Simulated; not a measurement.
# HRh (P1): convergence with xc grid

Aim: find how far xc grid must go before the results for HRh settle, at PBE+U. This setting moves, with any that are tied to it; all else stays.

All numbers are computed with an electronic-structure code; they aren't measurements. Logs are shortened: lines on timing, memory, paths and dates and some standing lists are left out, and cuts for length are marked.

## 1. The cell of the first run

The typed cell holds 2 atoms: a = 2.846 Å, b = 2.846 Å, c = 2.846 Å, α = 60.00°, β = 60.00°, γ = 60.00°.

The cell comes from a database or a generator and needn't be the stable form of this composition.

The cell isn't the ideal one: atoms moved at random, drawn with an rms of 0.05 Å.

## 2. With xc grid 1

File input.yaml:

```yaml
crystal:
  lattice:
    - [0.0, 2.0124788818, 2.0124788818]
    - [2.0124788818, 0.0, 2.0124788818]
    - [2.0124788818, 2.0124788818, 0.0]
  atoms:
    - { symbol: Rh, position: [0.006779, -0.021126, -0.017064] }
    - { symbol: H, position: [0.488954, 0.516438, 0.500359] }
hamiltonian:
  xc: pbe
  pseudopotentials: { kind: paw, level: accurate }
  hubbard: { sites: [{ species: Rh, l: d, u_eff: 4.5 }] }
kpoints:
  mp_grid: { grid: [8, 8, 8] }
scf:
  occupations: { method: cold, width: 0.05 }
output:
  forces: true
  stress: true
  eigenvalues: true
basis:
  xc_grid: 1
```

Potentials or basis: built-in PAW earlier set.

Launch:

```
$ dft run input.yaml --threads 2 --pin off --max-ram 5632MiB --backend cpu --events-out ev --progress --plain --runs-dir out
```

Output:

```text
Warning: RAYON_NUM_THREADS=2 ignored (pool sized by the plan → 2); use --threads N
Rh: projections on atomic orbitals take those of the free atom [Ar 3d10] 4s2 4p6 4d8 5s1, of charge +0.00 (hamiltonian.pseudopotentials.projection_atoms); the dataset's partial waves leave at most 3.6e-7 of an orbital's norm unspanned inside its sphere
H: projections on atomic orbitals take those of the free atom 1s1, of charge +0.00 (hamiltonian.pseudopotentials.projection_atoms); the dataset's partial waves leave at most 9.1e-15 of an orbital's norm unspanned inside its sphere
Engine: dft, x86_64-unknown-linux-gnu
Pseudopotentials: kind: paw, level: accurate
Pseudopotential: Rh, paw, valence charge 17, recommended cutoff 640 eV (high), Rh.paw
Pseudopotential: H, paw, valence charge 1, recommended cutoff 1000 eV (high), H.paw
Functional definition: PBE
  parameter kappa = 0.804
  parameter beta = 0.06672455060314922
  exchange = pbe_x(kappa = kappa, mu = beta*pi^2/3)
  correlation = pbe_c(beta = beta)
Crystal: 2 atoms, lattice volume = 16.301 Å³
Basis set: ecut = 1000 eV, 1211 PW (Γ)
Bands: 13, of which v1, the nominal top of the filled ones, is band 9 counted from 1 (8 counted from 0)
Symmetry: 1 space group operations
Space group: P1 (ITA 1), of the structure as read, at distance tolerance 2.5e-5 Å
k-points: 260 of 512 (time reversal used)
Non-local potential: Rh, projectors of the file, l = 0: 2, l = 1: 3, l = 2: 2, l = 3: 1
Non-local potential: H, projectors of the file, l = 0: 2, l = 1: 1, l = 2: 1
PAW form: soft (Blöchl's): semilocal exchange-correlation on the pseudo side does not see the compensation charge
PAW one-centre angular grid: Rh, 590 points (default); XC on 64 Gauss nodes
PAW one-centre angular grid: H, 110 points (default); XC on 64 Gauss nodes
Initial density: superposition of atomic densities (chi_scale 0.1, normalization cell, long waves kept (reshape's long-wave potential 0.00 eV rms))
Initial wavefunctions: pseudopotential atomic-orbital guess
Functional: x = pbe(κ = 0.804, μ = 0.2195149727645171), c = pbe(β = 0.06672455060314922)
SCF iter   1: F=—  HF=-6416.888955 eV  |F-HF|=—  |Δ(HF+E_count)|=         —  Δρ=7.30e-2  dr2=9.79e-1  ethr=3.10e-3  ⟨swp⟩=5.3  Hψ=19805  notcnv=0
preconditioner: auto → none  [insulator: Δε(μ)=0.062 eV  Ē_g=12.301 eV  σ=0.050 eV  W_gap=0.77  n_scr=8 (ndim 8)  ℏωp=29.1 eV  f_vac=0.000  D(μ)=1.46/eV (n_scr^D=14)  ε∞_Penn≈6.6]
SCF iter   2: F=—  HF=-6416.680625 eV  |F-HF|=—  |Δ(HF+E_count)|=   2.08e-1  S|Δr|=    0.00e0  Δρ=3.99e-2  dr2=2.00e-1  ethr=3.10e-3  ⟨swp⟩=3.3  Hψ=8623  notcnv=0  defer=27
SCF iter   3: F=—  HF=-6416.636332 eV  |F-HF|=—  |Δ(HF+E_count)|=   4.43e-2  S|Δr|=    0.00e0  Δρ=7.22e-3  dr2=3.83e-3  ethr=1.11e-3  ⟨swp⟩=2.7  Hψ=6952  notcnv=0  defer=27
SCF iter   4: F=—  HF=-6416.644980 eV  |F-HF|=—  |Δ(HF+E_count)|=   8.65e-3  S|Δr|=    0.00e0  Δρ=3.48e-3  dr2=1.85e-3  ethr=2.13e-5  ⟨swp⟩=2.1  Hψ=6298  notcnv=0  defer=27
SCF iter   5: F=—  HF=-6416.644830 eV  |F-HF|=—  |Δ(HF+E_count)|=   1.51e-4  S|Δr|=    0.00e0  Δρ=6.80e-4  dr2=2.91e-5  ethr=1.03e-5  ⟨swp⟩=2.0  Hψ=4708  notcnv=0  defer=27
SCF iter   6: F=—  HF=-6416.644856 eV  |F-HF|=—  |Δ(HF+E_count)|=   2.59e-5  S|Δr|=    0.00e0  Δρ=2.64e-4  dr2=5.55e-6  ethr=1.62e-7  ⟨swp⟩=2.0  Hψ=5454  notcnv=0  defer=27
SCF iter   7: F=—  HF=-6416.644861 eV  |F-HF|=—  |Δ(HF+E_count)|=   5.00e-6  S|Δr|=    0.00e0  Δρ=1.07e-4  dr2=1.24e-6  ethr=3.08e-8  ⟨swp⟩=2.2  Hψ=4631  notcnv=0  defer=27
SCF iter   8: F=—  HF=-6416.644861 eV  |F-HF|=—  |Δ(HF+E_count)|=   7.67e-8  S|Δr|=    0.00e0  Δρ=3.65e-5  dr2=1.13e-7  ethr=6.88e-9  ⟨swp⟩=2.5  Hψ=5002  notcnv=0  defer=27
SCF iter   9: F=-6416.644861 eV  HF=-6416.644861 eV  |F-HF|=7.19e-10  |Δ(HF+E_count)|=   1.28e-7  S|Δr|=    0.00e0  Δρ=1.98e-5  dr2=3.14e-8  ethr=5.56e-10  ⟨swp⟩=6.0  Hψ=16114  notcnv=0
SCF 1 converged in 9 iterations: F = -6416.644861 eV  dr2 = 3.14e-8
SCF converged after 9 iterations
Stability not checked: this state was not tested for a lower state beside it, because cold or Methfessel-Paxton smearing, or corrected tetrahedra, fill the levels in a way that the test cannot read (fill_not_monotonic; see scf.lower_state_search)
Free energy (F): -6416.644861 eV
Harris-Foulkes:  -6416.644861 eV  (|F-HF|=7.19e-10)
Internal energy: -6416.643981 eV  (E = F + TS)
E sigma→0 (E₀):  -6416.644567 eV
Entropy (-TS):   -0.000879 eV (-0.440 meV/atom)
Fermi energy:    18.342309 eV
--- Per-component energies (eV) ---
  E_band       = -126.644955
  E_kinetic    = 729.872020
  E_local      = -1994.663123  (includes V_loc(G=0)·N_el)
  E_nonlocal   = 506.018987
  E_hartree    = 626.872094
  E_xc         = -260.040907
  E_vxc        = -329.458577  (∫ρ·V_xc dr)
  E_hubbard    = 3.005099  (on-site DFT+U / exact-exchange correction)
  E_vhub       = -12.904723  (the Hubbard potential's part of the band-sum identity)
  E_paw        = -3583.469529  (= ΣΔE_a)
  E_vpaw       = -279.246494  (= ΣTr[D̂ρ^β])
  E_aug_tail   = -0.000072  (compensation charges beyond the density's cutoff)
  E_ewald      = -2444.238550
  E_smearing   = -0.000879  (= −TS)
  E_closure    = 0.000000  (closes the sum)
  Σ components = -6416.644861   (vs F -6416.644861, Δ=0.00e0)
--- Forces (eV/Å), atoms counted from 1 ---
  atom   1  Rh     0.05548824    -0.00036126     0.01807605
  atom   2  H     -0.05551173     0.00036144    -0.01808636
  max |Σ_I F_I| component: 2.35e-5 eV/Å
--- Stress (GPa, compression-positive) ---
        1.922678       0.000279      -0.010929
        0.000279       0.530992       0.000021
       -0.010929       0.000021       0.681126
  P = ⅓ Tr σ = 1.0449 GPa (10.449 kbar)
--- Band table (eV; the first three rows and the last of 260) ---
  k-point 0: bands = ["-58.5435", "-26.2662", "-26.2539", "-26.2527", "8.6687", "15.3522", "15.3549", "15.3754", "17.0769", "17.0783", "30.5950", "34.4792", "36.2548"]
  k-point 1: bands = ["-58.5354", "-26.3273", "-26.2687", "-26.2625", "9.1488", "15.1166", "15.5264", "15.5424", "16.9620", "16.9661", "28.9856", "35.0196", "36.6392"]
  k-point 2: bands = ["-58.5182", "-26.4870", "-26.2907", "-26.2841", "10.4150", "14.5732", "15.5846", "15.6009", "17.1703", "17.1726", "26.7795", "34.2008", "38.3813"]
  k-point 259: bands = ["-58.5030", "-26.7031", "-26.3236", "-26.3136", "12.5018", "13.9657", "15.1100", "15.1964", "18.3351", "18.3407", "25.4069", "29.2430", "37.8180"]
Occupation matrices written to <dir>
```

It took 3.9 s on 2 threads of AMD EPYC 9R45 (Zen 5), shared host; peak memory 0.58 GiB.

What came out:

```yaml
Free_energy: -6416.6449 eV
Pressure: 1.0 GPa
Largest_force: 0.058 eV/Å
Band_gap_on_the_k_mesh: none (metal or under the smearing width)
```

## 3. With xc grid 2

input.yaml: that of step 2 with these lines changed.

```diff
@@ -21,2 +21,2 @@
 basis:
-  xc_grid: 1
+  xc_grid: 2
```

Potentials or basis: built-in PAW earlier set.

Launch:

```
$ dft run input.yaml --threads 2 --pin off --max-ram 5632MiB --backend cpu --events-out ev --progress --plain --runs-dir out
```

Wall time 4 s (2 threads of AMD EPYC 9R45 (Zen 5), shared host); peak memory 0.58 GiB.

What came out:

* Free energy: -6416.6449 eV
* Pressure: 1.0 GPa
* Largest force: 0.058 eV/Å
* Band gap on the k mesh: none (metal or under the smearing width)

## 4. With xc grid 3

input.yaml: that of step 3 with these lines changed.

```diff
@@ -21,2 +21,2 @@
 basis:
-  xc_grid: 2
+  xc_grid: 3
```

Launch:

```
$ dft run input.yaml --threads 2 --pin off --max-ram 5632MiB --backend cpu --events-out ev --progress --plain --runs-dir out
```

Wall time 4.5 s (2 threads of AMD EPYC 9R45 (Zen 5), shared host); peak memory 0.58 GiB.

It converged, with:

```
Free energy            : -6416.6449 eV
Pressure               : 1.0 GPa
Largest force          : 0.058 eV/Å
Band gap on the k mesh : none (metal or under the smearing width)
```

## 5. With xc grid 4

input.yaml: that of step 4 with these lines changed.

```diff
@@ -21,2 +21,2 @@
 basis:
-  xc_grid: 3
+  xc_grid: 4
```

Launch:

```
$ dft run input.yaml --threads 2 --pin off --max-ram 5632MiB --backend cpu --events-out ev --progress --plain --runs-dir out
```

Wall time 4.2 s (2 threads of AMD EPYC 9R45 (Zen 5), shared host); peak memory 0.66 GiB.

Results (log left out):

```
Free energy            : -6416.6449 eV
Pressure               : 1.0 GPa
Largest force          : 0.058 eV/Å
Band gap on the k mesh : none (metal or under the smearing width)
```

## 6. With xc grid 5

input.yaml: that of step 5 with these lines changed.

```diff
@@ -21,2 +21,2 @@
 basis:
-  xc_grid: 4
+  xc_grid: 5
```

Potentials or basis: built-in PAW earlier set.

Launch:

```
$ dft run input.yaml --threads 2 --pin off --max-ram 5632MiB --backend cpu --events-out ev --progress --plain --runs-dir out
```

Run time: 4.7 s. Hardware: 2 threads of AMD EPYC 9R45 (Zen 5), shared host; peak memory 0.73 GiB.

The run converged. Its results:

```
Free energy            : -6416.6449 eV
Pressure               : 1.0 GPa
Largest force          : 0.058 eV/Å
Band gap on the k mesh : none (metal or under the smearing width)
```

## 7. The series at a glance

| xc grid | energy less the tightest run, at zero smearing (meV/atom) | SCF cycles | CPU time (s) | peak memory (GiB) |
| --- | --- | --- | --- | --- |
| 1 | 0.00 | 9 | 7.6 | 0.58 |
| 2 | 0.00 | 9 | 7.7 | 0.58 |
| 3 | 0.00 | 9 | 8.6 | 0.58 |
| 4 | 0.00 | 9 | 8.2 | 0.66 |
| 5 | 0.00 | 9 | 9 | 0.73 |

Against the tightest run, the energy stays within 1 meV/atom from 1 on. The tightest run that finished is the yardstick and may itself not be fully converged.

Caveats: U without spin polarisation on a metal has little footing; the U is typed as a test and isn't derived for this compound.
